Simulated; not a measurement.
Input and command of a calculation (plane waves; scalar-relativistic PAW potentials unless the input names others):

```yaml
crystal:
  lattice:
    - [2.8405558791, 0.0, 0.0]
    - [0.0, 4.0171526489, 0.0]
    - [0.0, 0.0, 26.1013896978]
  atoms:
    - { symbol: W, position: [0.5, 0.5, 0.3256531587] }
    - { symbol: W, position: [0.0, 0.0, 0.3800670407] }
    - { symbol: W, position: [0.5, 0.5, 0.4344809227] }
    - { symbol: W, position: [0.0, 0.0, 0.4908329375] }
    - { symbol: W, position: [0.5, 0.5, 0.5423468947] }
    - { symbol: W, position: [0.0, 0.0, 0.5917296221] }
    - { symbol: O, position: [0.0, 0.5, 0.6035344964] }
basis:
  ecutwfc: 500
kpoints:
  mp_grid: { grid: [1, 1, 1] }
hamiltonian:
  xc: r2scan
scf:
  occupations: { method: gaussian, width: 0.1 }
  max_iter: 50
output:
  forces: true
  eigenvalues: true
efield:
  axis: 3
  dipole_correction: true
  ramp_width: 0.04
```

```bash
dft run input.yaml --threads 2 --pin off --max-ram 5120MiB --backend cpu --events-out ev --progress --plain --runs-dir out
```

Abridged log:
```
Pseudopotentials: kind: paw
Pseudopotential: W, paw, valence charge 14, recommended cutoff 500 eV (meta_gga)
Pseudopotential: O, paw, valence charge 6, recommended cutoff 500 eV (meta_gga)
Functional definition: r2SCAN
Crystal: 7 atoms, lattice volume = 297.842 Å³
Basis set: ecut = 500 eV, 7523 PW (Γ), exchange–correlation on 96×120×768 points (64 copies of the dense FFT grid, shifted against one another)
Bands: 54, of which v1, the nominal top of the filled ones, is band 45 counted from 1 (44 counted from 0)
Symmetry: 4 space group operations
Space group: Pmm2 (ITA 25), of the structure as read, at distance tolerance 6.7e-5 Å
k-points: 1
Initial density: superposition of atomic densities (neutral atoms: chi_scale 0, normalization atom), corrected by the library's trained network
Initial wavefunctions: pseudopotential atomic-orbital guess
Functional: x = r2scan, c = r2scan; τ floored in thin density (d = 2e-4 eV/Å³)
SCF iter   1: F=—  HF=-62948.698286 eV  |F-HF|=—  |Δ(HF+E_count)|=         —  Δρ=6.10e-2  dr2=1.91e1  dr2_τ=1.05e0  ethr=1.77e-3  p=0.042 e·Å  D=2.53e-2 V/Å  ΔV_dip=-0.66 eV  dr2_dipole=3.25e0  V_vac-E_F(+/−)=3.73/4.39 eV  ⟨swp⟩=10.0  Hψ=270  notcnv=0
efield: sawtooth ramp at fractional position 0.9446 (placed from the atoms, in the widest stretch of the axis that holds none; the zero of the levels goes with the place), width 0.0400; the density the first Hamiltonian is built on has a dipole p = 0.042 e·Å; the dipole correction subtracts the counter field D = 2.53e-2 V/Å, which shifts the + side's vacuum level by -0.66 eV against the − side's; the planar-averaged density in the ramp window peaks in size at 5.4e-6 e/Å³
SCF iter   2: F=—  HF=-62950.612087 eV  |F-HF|=—  |Δ(HF+E_count)|=    1.91e0  Δρ=4.99e-2  dr2=4.33e1  dr2_τ=1.04e0  ethr=1.77e-3  p=0.101 e·Å  D=6.11e-2 V/Å  ΔV_dip=-1.60 eV  dr2_dipole=3.03e0  V_vac-E_F(+/−)=2.08/3.67 eV  ⟨swp⟩=5.0  Hψ=146  notcnv=0  defer=1
SCF iter   3: F=—  HF=-62949.065526 eV  |F-HF|=—  |Δ(HF+E_count)|=    1.55e0  Δρ=1.96e-2  dr2=8.46e0  dr2_τ=9.14e-2  ethr=1.77e-3  p=0.096 e·Å  D=5.84e-2 V/Å  ΔV_dip=-1.52 eV  dr2_dipole=2.85e0  V_vac-E_F(+/−)=3.09/4.61 eV  ⟨swp⟩=4.0  Hψ=127  notcnv=0  defer=1
SCF iter   4: F=—  HF=-62949.281725 eV  |F-HF|=—  |Δ(HF+E_count)|=   2.16e-1  Δρ=1.55e-2  dr2=7.41e0  dr2_τ=4.23e-2  ethr=1.77e-3  p=-0.001 e·Å  D=-5.29e-4 V/Å  ΔV_dip=0.01 eV  dr2_dipole=1.61e0  V_vac-E_F(+/−)=5.90/5.89 eV  ⟨swp⟩=4.0  Hψ=91  notcnv=0  defer=2
SCF iter   5: F=—  HF=-62949.185525 eV  |F-HF|=—  |Δ(HF+E_count)|=   9.62e-2  Δρ=1.20e-2  dr2=6.54e0  dr2_τ=2.48e-2  ethr=1.77e-3  p=0.057 e·Å  D=3.47e-2 V/Å  ΔV_dip=-0.91 eV  dr2_dipole=2.05e0  V_vac-E_F(+/−)=5.53/6.44 eV  ⟨swp⟩=2.0  Hψ=79  notcnv=0  defer=2
SCF iter   6: F=—  HF=-62949.173467 eV  |F-HF|=—  |Δ(HF+E_count)|=   1.21e-2  Δρ=1.10e-2  dr2=6.11e0  dr2_τ=2.20e-2  ethr=1.77e-3  p=0.034 e·Å  D=2.04e-2 V/Å  ΔV_dip=-0.53 eV  dr2_dipole=1.60e0  V_vac-E_F(+/−)=6.06/6.59 eV  ⟨swp⟩=2.0  Hψ=66  notcnv=0  defer=2
SCF iter   7: F=—  HF=-62949.198951 eV  |F-HF|=—  |Δ(HF+E_count)|=   2.55e-2  Δρ=1.10e-2  dr2=6.11e0  dr2_τ=2.36e-2  ethr=1.77e-3  p=0.023 e·Å  D=1.40e-2 V/Å  ΔV_dip=-0.37 eV  dr2_dipole=1.54e0  V_vac-E_F(+/−)=6.32/6.69 eV  ⟨swp⟩=1.0  Hψ=52  notcnv=0  defer=2
SCF iter   8: F=—  HF=-62949.219767 eV  |F-HF|=—  |Δ(HF+E_count)|=   2.08e-2  Δρ=1.10e-2  dr2=6.55e0  dr2_τ=2.46e-2  ethr=1.77e-3  p=0.034 e·Å  D=2.05e-2 V/Å  ΔV_dip=-0.54 eV  dr2_dipole=1.62e0  V_vac-E_F(+/−)=6.16/6.70 eV  ⟨swp⟩=2.0  Hψ=77  notcnv=0  defer=2
   ...
SCF iter  23: F=—  HF=-62948.956735 eV  |F-HF|=—  |Δ(HF+E_count)|=   3.48e-4  Δρ=1.07e-4  dr2=1.23e-4  dr2_τ=6.27e-7  ethr=1.06e-7  p=0.074 e·Å  D=4.49e-2 V/Å  ΔV_dip=-1.17 eV  dr2_dipole=1.86e-5  V_vac-E_F(+/−)=3.97/5.14 eV  ⟨swp⟩=3.0  Hψ=81  notcnv=0  defer=2
SCF iter  24: F=—  HF=-62948.956741 eV  |F-HF|=—  |Δ(HF+E_count)|=   5.84e-6  Δρ=7.35e-5  dr2=3.96e-5  dr2_τ=3.60e-7  ethr=1.06e-7  p=0.074 e·Å  D=4.48e-2 V/Å  ΔV_dip=-1.17 eV  dr2_dipole=1.21e-6  V_vac-E_F(+/−)=3.97/5.14 eV  ⟨swp⟩=2.0  Hψ=63  notcnv=0  defer=2
SCF iter  25: F=—  HF=-62948.956744 eV  |F-HF|=—  |Δ(HF+E_count)|=   3.08e-6  Δρ=3.70e-5  dr2=1.55e-5  dr2_τ=9.69e-8  ethr=4.40e-8  p=0.073 e·Å  D=4.46e-2 V/Å  ΔV_dip=-1.17 eV  dr2_dipole=7.02e-7  V_vac-E_F(+/−)=3.97/5.14 eV  ⟨swp⟩=3.0  Hψ=80  notcnv=0  defer=2
SCF iter  26: F=—  HF=-62948.956745 eV  |F-HF|=—  |Δ(HF+E_count)|=   6.98e-7  Δρ=2.03e-5  dr2=3.89e-6  dr2_τ=2.55e-8  ethr=1.72e-8  p=0.073 e·Å  D=4.46e-2 V/Å  ΔV_dip=-1.16 eV  dr2_dipole=1.09e-8  V_vac-E_F(+/−)=3.97/5.14 eV  ⟨swp⟩=2.0  Hψ=58  notcnv=0  defer=2
SCF iter  27: F=—  HF=-62948.956745 eV  |F-HF|=—  |Δ(HF+E_count)|=   9.61e-8  Δρ=1.48e-5  dr2=2.46e-6  dr2_τ=1.38e-8  ethr=4.32e-9  p=0.073 e·Å  D=4.46e-2 V/Å  ΔV_dip=-1.16 eV  dr2_dipole=2.74e-7  V_vac-E_F(+/−)=3.97/5.14 eV  ⟨swp⟩=2.0  Hψ=74  notcnv=0  defer=2
SCF iter  28: F=—  HF=-62948.956745 eV  |F-HF|=—  |Δ(HF+E_count)|=   5.73e-7  Δρ=6.50e-6  dr2=4.21e-7  dr2_τ=6.10e-9  ethr=2.73e-9  p=0.073 e·Å  D=4.46e-2 V/Å  ΔV_dip=-1.16 eV  dr2_dipole=4.51e-11  V_vac-E_F(+/−)=3.97/5.14 eV  ⟨swp⟩=3.0  Hψ=81  notcnv=0  defer=2
SCF iter  29: F=—  HF=-62948.956745 eV  |F-HF|=—  |Δ(HF+E_count)|=   6.22e-8  Δρ=4.14e-6  dr2=1.88e-7  dr2_τ=4.99e-9  ethr=4.68e-10  p=0.073 e·Å  D=4.46e-2 V/Å  ΔV_dip=-1.16 eV  dr2_dipole=4.07e-8  V_vac-E_F(+/−)=3.97/5.14 eV  ⟨swp⟩=3.0  Hψ=78  notcnv=0  defer=2
SCF iter  30: F=-62948.956745 eV  HF=-62948.956745 eV  |F-HF|=1.74e-8  |Δ(HF+E_count)|=   1.33e-8  Δρ=1.84e-6  dr2=2.46e-8  dr2_τ=5.89e-10  ethr=1.11e-10  p=0.073 e·Å  D=4.46e-2 V/Å  ΔV_dip=-1.16 eV  dr2_dipole=6.08e-9  V_vac-E_F(+/−)=3.97/5.14 eV  ⟨swp⟩=19.0  Hψ=310  notcnv=0
SCF 1 converged in 30 iterations: F = -62948.956745 eV  dr2 = 2.46e-8
SCF converged after 30 iterations
Free energy (F): -62948.956745 eV
Harris-Foulkes:  -62948.956745 eV  (|F-HF|=1.74e-8)
Internal energy: -62948.814261 eV  (E = F + TS)
E sigma→0 (E₀):  -62948.885503 eV
Entropy (-TS):   -0.142485 eV (-20.355 meV/atom)
Fermi energy:    4.521127 eV
Dipole field:    D = 0.044691 V/Å  (p = 0.073560 e·Å, saw-weighted, corrected)
Work function:   Φ+ = 3.9699 eV   Φ− = 5.1364 eV
Levels:          The Fermi level and band energies are counted from a zero that moves with the ramp; work functions are not
--- Forces (eV/Å), atoms counted from 1 ---
  atom   1  W      0.00000000     0.00000000    -3.47254433
  atom   2  W      0.00000000     0.00000000     0.05457381
  atom   3  W      0.00000000     0.00000000    -0.73341061
  atom   4  W      0.00000000     0.00000000    -0.92310276
  atom   5  W      0.00000000     0.00000000     1.04251377
  atom   6  W      0.00000000     0.00000000     1.64282762
  atom   7  O      0.00000000     0.00000000     2.38899902
```

Q: Find the fault.

A: The fault is one k-point for a small cell (kpoints.mp_grid.grid: [10, 7, 1] → [1, 1, 1], the first being the value of the sound run). Setting it back cures it. The run converged all the same, with an energy at zero smearing 377 meV/atom below the reference's, largest force 3.473 eV/Å, gap on the mesh 0.05 eV, so convergence alone doesn't show that an input is right. A reference run on usual settings, whose relaxation ended at this geometry, converged, and the end of its own relaxation has largest force 1.900 eV/Å (on an atom or along a direction that it held fixed), no gap on the mesh.

The run took 13 s on 2 threads of Intel(R) Xeon(R) 6975P-C (Granite Rapids), on a shared host, peak memory 0.95 GiB.